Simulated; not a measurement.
Set up this calculation, as the native input.

```
Task                : single point
Functional          : PBE
Potentials or basis : built-in PAW
Cutoff              : 420 eV (not typed: the program's choice for these potentials)
k mesh              : 10 × 10 × 5
Occupations         : gaussian, width 0.025 eV
Spin                : no spin polarisation
```

Crystal: CuO (Tenorite).

```xyz
4
Lattice="2.3418 -1.7113 0.0000 2.3418 1.7113 0.0000 -0.8500 0.0000 5.0579" Properties=species:S:1:pos:R:3 pbc="T T T"
Cu    0.7459   -0.8557    2.5289
Cu    1.1709    0.8557    0.0000
O     1.7043    0.2793    3.7934
O     2.1293   -0.2793    1.2645
```

The input as run:

input.yaml

```yaml
crystal:
  lattice:
    - [2.34185, -1.7113, 0.0]
    - [2.34185, 1.7113, 0.0]
    - [-0.8500274268, 0.0, 5.0578693947]
  atoms:
    - { symbol: Cu, position: [0.5, 0.0, 0.5] }
    - { symbol: Cu, position: [0.0, 0.5, 0.0] }
    - { symbol: O, position: [0.4184, 0.5816, 0.75] }
    - { symbol: O, position: [0.5816, 0.4184, 0.25] }
hamiltonian:
  xc: pbe
  pseudopotentials: { kind: paw }
kpoints:
  mp_grid: { grid: [10, 10, 5] }
scf:
  occupations: { method: gaussian, width: 0.025 }
output:
  forces: true
  stress: true
  eigenvalues: true
```

Potentials or basis: built-in PAW.

Command:

```bash
$ dft run input.yaml --threads 2 --pin off --max-ram 5632MiB --backend cpu --events-out ev --progress --plain --runs-dir out
```

Results of the run:

- Pressure: 5.7 GPa
- Largest force: 0.262 eV/Å
- Band gap on the k mesh: none (metal or under the smearing width)

Caveat: the pressure holds a Pulay correction of +0.7 GPa for the finite cutoff; the run has no spin polarisation; semilocal functionals often make such compounds metallic where correlation or magnetic order opens a gap, which also shifts bond lengths.

It took 8.6 s on 2 threads of Intel(R) Xeon(R) Processor @ 2.50GHz (Skylake/Cascade Lake), with other jobs on the host, peak memory 0.44 GiB.
